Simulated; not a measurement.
## ZrIr: a faulty run and its cure

The input below was meant for crystalline ZrIr, with PBE, plane waves and PAW.

```yaml
crystal:
  lattice:
    - [6.2701137805, 0.0, 0.0]
    - [0.0, 6.2701137805, 0.0]
    - [0.0, 0.0, 6.2701137805]
  atoms:
    - { symbol: Zr, position: [0.5, 0.5, 0.5] }
    - { symbol: Ir, position: [0.0, 0.0, 0.0] }
basis:
  ecutwfc: 420
kpoints:
  mp_grid: { grid: [4, 4, 4] }
hamiltonian:
  xc: pbe
scf:
  occupations: { method: gaussian, width: 0.1 }
output:
  forces: true
  stress: true
  eigenvalues: true
```

Output, shortened (HF is the Harris–Foulkes energy, dr2 the density residual in eV):

```text
band count auto-derived: 21, from the close of a first SCF at 19 (N_el = 29.0; filled up to band 15; 19 by the electrons, moments and atoms)
Pseudopotential: Zr, paw, valence charge 12, recommended cutoff 420 eV (normal)
Pseudopotential: Ir, paw, valence charge 17, recommended cutoff 420 eV (normal)
Crystal: 2 atoms, lattice volume = 246.505 Å³
Basis set: ecut = 420 eV, 4801 PW (Γ), exchange–correlation on 90×90×90 points (8 copies of the dense FFT grid, shifted against one another)
Bands: 19, of which v1, the nominal top of the filled ones, is band 15 counted from 1 (14 counted from 0)
Symmetry: 48 space group operations
Space group: Pm-3m (ITA 221), of the structure as read, at distance tolerance 6.3e-5 Å
k-points: 10 of 64
Initial density: superposition of atomic densities, corrected by the library's trained network
SCF iter   1: HF=-16106.451978 eV  Δρ=5.83e-2  dr2=3.99e1
SCF iter   2: HF=-16143.781563 eV  Δρ=2.63e-1  dr2=6.54e2  recentre
SCF iter   3: HF=-16104.868338 eV  Δρ=1.44e-2  dr2=9.53e-1
SCF iter   4: HF=-16104.714840 eV  Δρ=7.13e-3  dr2=2.38e-1
   ...
SCF iter  20: HF=-16104.703471 eV  Δρ=4.59e-5  dr2=1.27e-5
SCF iter  21: HF=-16104.703471 eV  Δρ=1.52e-5  dr2=1.33e-6
SCF iter  22: F=-16104.703471 eV  HF=-16104.703471 eV  Δρ=1.18e-6  dr2=3.28e-9
SCF 1, on 19 bands, converged in 22 iterations: F = -16104.703471 eV; the run's SCF on all bands comes behind
The result of the SCF on 19 bands, without a stress, told ahead of the SCF on all bands, whose result is the run's:
SCF converged after 22 iterations
Free energy (F): -16104.703471 eV
E sigma→0 (E₀):  -16104.592370 eV
Entropy (-TS):   -0.222202 eV (-111.101 meV/atom)
Fermi energy:    -0.839134 eV
--- Forces (eV/Å), atoms counted from 1 ---
  atom   1  Zr     0.00000000    -0.00000000     0.00000000
  atom   2  Ir    -0.00000000     0.00000000    -0.00000000
```

Problem. The run converged, but its numbers aren't those of the intended crystal and state. Why?

Solution. The fault is lattice vectors in bohr read as angstrom. Every length is 1.89 times too long, so the atoms are nearly free. The cure is the vectors in angstrom.

Mended input, as a difference (which also takes the mesh of the reference run):

```diff
 crystal:
   lattice:
-    - [6.2701137805, 0.0, 0.0]
-    - [0.0, 6.2701137805, 0.0]
-    - [0.0, 0.0, 6.2701137805]
+    - [3.318, 0.0, 0.0]
+    - [0.0, 3.318, 0.0]
+    - [0.0, 0.0, 3.318]
 kpoints:
-  mp_grid: { grid: [4, 4, 4] }
+  mp_grid: { grid: [12, 12, 12] }
```

The mended run converges, with a pressure of -2.26 GPa, no gap. The faulty run's energy lay 8.06 eV per atom higher.

Time and hardware: of two timed runs behind this (PBE single point; inputs of 2 atoms), the shorter took 1.6 s of wall time and the longer 4.6 s, on 2 threads (processor not recorded). The program was a development build.
